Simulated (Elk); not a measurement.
ScBi: computed DOS

```cif
data_structure
_symmetry_space_group_name_H-M 'Fm-3m'
_symmetry_Int_Tables_number 225
_cell_length_a 6.0242
_cell_length_b 6.0242
_cell_length_c 6.0242
_cell_angle_alpha 90.000
_cell_angle_beta 90.000
_cell_angle_gamma 90.000
_cell_volume 218.62
loop_
_atom_site_label
_atom_site_type_symbol
_atom_site_symmetry_multiplicity
_atom_site_Wyckoff_symbol
_atom_site_fract_x
_atom_site_fract_y
_atom_site_fract_z
_atom_site_occupancy
Sc1 Sc 4 b 0.50000 0.00000 0.00000 1
Bi1 Bi 4 a 0.00000 0.00000 0.00000 1
```

The runs use the primitive cell with vectors (0.000, 3.012, 3.012), (3.012, 0.000, 3.012), (3.012, 3.012, 0.000) Å, to which the k mesh refers.

Structure from Materials Project entry mp-570632 (possibly hypothetical), not relaxed further.

No spin–orbit coupling, which matters for the heavy atoms here.

Level of theory: Elk 11.2.3 with local patches, DFT, PBE, all-electron APW+lo, Dirac cores, scalar-relativistic bands.

Settings: a Γ-centred 10×10×10 k mesh, Fermi–Dirac smearing of 0.0272 eV, R·Kmax = 8 on the mean sphere radius, lmax = 10, no spin polarisation; no run of a second program bears this one out, and levels, gaps and moments can depend on Elk's basis and start.

States per eV and cell, averaged over 0.4 eV, from -4.8 to 3.9 eV, with energies (bin centres) from the Fermi level; empty bins are left out. The partial columns, the largest 4 alone, are parts inside the muffin-tin spheres by angular momentum, or the part between the spheres (interstitial), summed over atoms of an element.

| E (eV) | total | Sc d | interstitial | Bi p | Bi d |
| --- | --- | --- | --- | --- | --- |
| -4.7 | 0.08 | 0.00 | 0.04 | 0.02 | 0.00 |
| -4.3 | 0.47 | 0.02 | 0.26 | 0.15 | 0.00 |
| -3.9 | 1.39 | 0.06 | 0.76 | 0.45 | 0.00 |
| -3.5 | 1.90 | 0.09 | 1.03 | 0.63 | 0.01 |
| -3.1 | 0.72 | 0.05 | 0.37 | 0.24 | 0.00 |
| -2.7 | 0.98 | 0.08 | 0.50 | 0.33 | 0.01 |
| -2.3 | 1.39 | 0.16 | 0.68 | 0.47 | 0.01 |
| -2.0 | 2.15 | 0.39 | 0.92 | 0.75 | 0.02 |
| -1.6 | 3.26 | 0.71 | 1.27 | 1.17 | 0.02 |
| -1.2 | 1.90 | 0.42 | 0.73 | 0.69 | 0.01 |
| -0.8 | 0.81 | 0.20 | 0.30 | 0.28 | 0.01 |
| -0.4 | 0.37 | 0.11 | 0.13 | 0.11 | 0.01 |
| 0.0 | 0.35 | 0.15 | 0.14 | 0.05 | 0.01 |
| 0.4 | 0.75 | 0.39 | 0.27 | 0.05 | 0.03 |
| 0.7 | 1.71 | 1.03 | 0.53 | 0.06 | 0.05 |
| 1.1 | 3.48 | 2.38 | 0.88 | 0.08 | 0.07 |
| 1.5 | 5.94 | 4.30 | 1.28 | 0.11 | 0.09 |
| 1.9 | 4.67 | 3.32 | 0.96 | 0.15 | 0.07 |
| 2.3 | 2.82 | 1.86 | 0.55 | 0.24 | 0.05 |
| 2.7 | 2.28 | 1.39 | 0.50 | 0.20 | 0.05 |
| 3.1 | 1.69 | 0.86 | 0.48 | 0.16 | 0.05 |
| 3.4 | 1.27 | 0.54 | 0.41 | 0.15 | 0.05 |
| 3.8 | 0.99 | 0.36 | 0.34 | 0.13 | 0.04 |

(1) Which of the resolved shells contributes most within 0.3 eV of the Fermi level?

## Answers

(1) Sc d, with 45 % of all states there; Bi p follows with 12 %.

The Elk run behind this (2 atoms in its input) took 1.8 min (wall time) on one thread (processor not recorded). Launch command: `OMP_NUM_THREADS=1 elk`.
